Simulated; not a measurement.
**Compressing Ba3Ca: a fit and a missing row**

Ba3Ca, P6_3/mmc, a = 8.663 Å, c = 7.127 Å. The structure is a Materials Project entry; whether it is the stable form wasn't checked. The program: PBE, PAW, 420 eV, Γ-centred 6×6×6 mesh on 8 atoms, Gaussian smearing 0.10 eV; no spin polarisation. Shape and atoms are relaxed at each volume; pressure is positive in compression.

```tsv
V (Å³/atom)	P (GPa)
50.950	1.46
52.686	1.03
54.423	?
56.160	0.31
57.897	0.00
59.634	-0.27
61.371	-0.51
63.687	-0.80
```

Task: Take V0 = 57.897 Å³/atom, fit the third-order Birch–Murnaghan form to the other rows, and predict the missing pressure.

Result: With the Eulerian strain f = ½[(V0/V)^(2/3) − 1] and y = P/[3f(1 + 2f)^(5/2)], the form is the line y = B0 + 1.5 B0 (B0′ − 4) f. Rows (f, y): 0.04447, 8.84; 0.03245, 9.04; 0.01026, 9.57; -0.00976, 9.69; -0.01905, 9.83; -0.03078, 10.16. Means f = 0.004598, y = 9.5217; Σ(Δf)² = 0.004415, ΣΔfΔy = -0.07261; the slope is their ratio. y = 9.597 − 16.45 f GPa, so B0 = 9.6 GPa and B0′ = 4 + 2 × (-16.45)/(3 × 9.597) = 2.86. At V = 54.423, f = 0.02106, y = 9.251 and P = 0.65 GPa. The run gave 0.65 GPa, the same to the digits shown.

Cost: 8 runs of about 15 core-minutes in all, on Arm Neoverse V2 (shared hosts).